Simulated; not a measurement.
Runs of the program on H. The structure is tetragonal, space group P4/mmm (No. 123). The conventional cell has a = 2.650 Å, b = 2.650 Å, c = 0.980 Å, α = 90.00°, β = 90.00°, γ = 90.00°. H (site symmetry 4/mmm) is surrounded by 2 H at 0.98 Å.

| task | level | cell | target pressure (GPa) | gap on the mesh (eV) | pressure (GPa) | relaxed volume (Å³/atom) |
| --- | --- | --- | --- | --- | --- | --- |
| relaxation of cell and atoms | PBE | relaxed to 5 GPa | 5 | none | 5.0 | - |
| relaxation of cell and atoms | PBE | relaxed to 20 GPa | 20 | none | 20.0 | - |
| relaxation of cell and atoms | PBE | relaxed to 10 GPa | 10 | none | 10.0 | - |
| relaxation of cell and atoms | PBE | relaxed to 2 GPa | 2 | - | 2.0 | - |
| relaxation of cell and atoms | PBE | relaxed to 30 GPa | 30 | none | 30.0 | - |
| single point | PBE | as given | - | none | 1.9 | - |
| relaxation of cell and atoms | PBEsol+D4 | relaxed | - | - | 0.0 | 7.83 |
| relaxation of cell and atoms | PBE | relaxed | - | (a) | 0.0 | 11.49 |

Alike in all rows: potentials or basis built-in PAW; no spin polarisation; k mesh 10 × 10 × 26; cutoff (eV) 420; smearing fermi-dirac 0.05 eV.

Estimate the missing entries.

(a) 2.29.

Caveats: the plane-wave basis is chosen anew once the cell has moved, so the energies of steps on either side of that aren't comparable (some runs); the volume moved by over 15 % (some runs).

A k mesh can miss the band edges.

A gap of «none» marks a metal or a gap under the smearing width.

Wall-clock times: PBE single point, 0.54 s; PBE cell relaxation (6 runs), 5 to 11 s each; PBEsol+D4 cell relaxation, 9.3 s. They ran on 2 threads of Arm Neoverse V2. Launch command: `dft run input.yaml --threads 2 --pin off --max-ram 5632MiB --backend cpu --events-out ev --progress --plain --runs-dir out`. This isn't a like-for-like benchmark. The hosts were shared with other jobs. The program was a development build.
